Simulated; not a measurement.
Input, command and steps of a relaxation.

```yaml
crystal:
  lattice:
    - [2.7600679492, 1.5935259734, 4.8151300212]
    - [-2.7600679492, 1.5935259734, 4.8151300212]
    - [0.0, -3.1870519469, 4.8151300212]
  atoms:
    - { symbol: In, position: [0.0, 0.0, 0.0] }
    - { symbol: In, position: [0.5, 0.5, 0.5] }
    - { symbol: F, position: [0.8563813364, 0.6436186636, 0.25] }
    - { symbol: F, position: [0.25, 0.8563813364, 0.6436186636] }
    - { symbol: F, position: [0.6436186636, 0.25, 0.8563813364] }
    - { symbol: F, position: [0.1436186636, 0.3563813364, 0.75] }
    - { symbol: F, position: [0.75, 0.1436186636, 0.3563813364] }
    - { symbol: F, position: [0.3563813364, 0.75, 0.1436186636] }
basis:
  ecutwfc: 420
kpoints:
  mp_grid: { grid: [6, 6, 6] }
hamiltonian:
  xc: pbe
scf:
  occupations: { method: gaussian, width: 0.02 }
output:
  forces: true
  stress: true
  eigenvalues: true
relax:
  adjacent_minimum: "off"
  f_tol: 0.01
  max_steps: 30
  cell: { stress_tol: 0.1, fix: [volume] }
```

```bash
dft run input.yaml --threads 2 --pin off --max-ram 5120MiB --backend cpu --events-out ev --progress --plain --runs-dir out
```

Method: DFT PBE, scalar-relativistic, plane waves, PAW.

The volume is held at 0.97 times that of the relaxed cell.

Of 6 frames 5 are shown, positions in Å and forces in eV/Å; the SCF threshold varies from step to step. Steps run on the plane waves of an earlier cell, with a Pulay correction in the pressure. The basis is chosen afresh for the last frame, the zero of the energies, and at times for earlier ones too; energy and pressure step there, also at an unchanged geometry.

```xyz
8
Lattice="2.7601 1.5935 4.8151 -2.7601 1.5935 4.8151 0.0000 -3.1871 4.8151" Properties=species:S:1:pos:R:3:forces:R:3 pbc="T T T" step=1 free_energy_over_end_meV_per_atom=3.76 pressure_GPa=3.04
In    0.0000    0.0000    0.0000    0.0000    0.0000    0.0000
In    0.0000    0.0000    7.2227    0.0000    0.0000    0.0000
F     0.5872    1.5935    8.4265    0.1459    0.0000    0.0000
F    -1.6737   -0.2882    8.4265   -0.0729    0.1263    0.0000
F     1.0864   -1.3053    8.4265   -0.0729   -0.1263    0.0000
F    -0.5872   -1.5935    6.0189   -0.1459    0.0000    0.0000
F     1.6737    0.2882    6.0189    0.0729   -0.1263    0.0000
F    -1.0864    1.3053    6.0189    0.0729    0.1263    0.0000
8
Lattice="2.7568 1.5916 4.8266 -2.7568 1.5916 4.8266 0.0000 -3.1833 4.8266" Properties=species:S:1:pos:R:3:forces:R:3 pbc="T T T" step=2 free_energy_over_end_meV_per_atom=1.11 pressure_GPa=1.84
In    0.0000    0.0000    0.0000    0.0000    0.0000    0.0000
In    0.0000    0.0000    7.2399    0.0000    0.0000    0.0000
F     0.6178    1.5916    8.4466    0.0786    0.0000    0.0000
F    -1.6873   -0.2608    8.4466   -0.0393    0.0681    0.0000
F     1.0695   -1.3308    8.4466   -0.0393   -0.0681    0.0000
F    -0.6178   -1.5916    6.0333   -0.0786    0.0000    0.0000
F     1.6873    0.2608    6.0333    0.0393   -0.0681    0.0000
F    -1.0695    1.3308    6.0333    0.0393    0.0681    0.0000
8
Lattice="2.7499 1.5876 4.8509 -2.7499 1.5876 4.8509 0.0000 -3.1753 4.8509" Properties=species:S:1:pos:R:3:forces:R:3 pbc="T T T" step=3 free_energy_over_end_meV_per_atom=0.07 pressure_GPa=0.40
In    0.0000    0.0000    0.0000    0.0000    0.0000    0.0000
In    0.0000    0.0000    7.2764    0.0000    0.0000    0.0000
F     0.6536    1.5876    8.4891   -0.0087    0.0000    0.0000
F    -1.7017   -0.2278    8.4891    0.0043   -0.0075    0.0000
F     1.0481   -1.3599    8.4891    0.0043    0.0075    0.0000
F    -0.6536   -1.5876    6.0637    0.0087    0.0000    0.0000
F     1.7017    0.2278    6.0637   -0.0043    0.0075    0.0000
F    -1.0481    1.3599    6.0637   -0.0043   -0.0075    0.0000
8
Lattice="2.7499 1.5876 4.8509 -2.7499 1.5876 4.8509 0.0000 -3.1753 4.8509" Properties=species:S:1:pos:R:3:forces:R:3 pbc="T T T" step=4 free_energy_over_end_meV_per_atom=0.04 pressure_GPa=0.41
In    0.0000    0.0000    0.0000    0.0000    0.0000    0.0000
In    0.0000    0.0000    7.2764    0.0000    0.0000    0.0000
F     0.6536    1.5876    8.4891   -0.0087    0.0000    0.0000
F    -1.7017   -0.2278    8.4891    0.0044   -0.0076    0.0000
F     1.0481   -1.3599    8.4891    0.0044    0.0076    0.0000
F    -0.6536   -1.5876    6.0637    0.0087    0.0000    0.0000
F     1.7017    0.2278    6.0637   -0.0044    0.0076    0.0000
F    -1.0481    1.3599    6.0637   -0.0044   -0.0076    0.0000
8
Lattice="2.7471 1.5860 4.8607 -2.7471 1.5860 4.8607 0.0000 -3.1721 4.8607" Properties=species:S:1:pos:R:3:forces:R:3 pbc="T T T" step=6 free_energy_over_end_meV_per_atom=0.00 pressure_GPa=0.50
In    0.0000    0.0000    0.0000    0.0000    0.0000    0.0000
In    0.0000    0.0000    7.2911    0.0000    0.0000    0.0000
F     0.6506    1.5860    8.5062   -0.0008    0.0000    0.0000
F    -1.6989   -0.2296    8.5062    0.0004   -0.0007    0.0000
F     1.0482   -1.3565    8.5062    0.0004    0.0007    0.0000
F    -0.6506   -1.5860    6.0759    0.0008    0.0000    0.0000
F     1.6989    0.2296    6.0759   -0.0004    0.0007    0.0000
F    -1.0482    1.3565    6.0759   -0.0004   -0.0007    0.0000
```

The run took 31 s on 2 threads of Arm Neoverse V1, on a shared host, peak memory 0.47 GiB.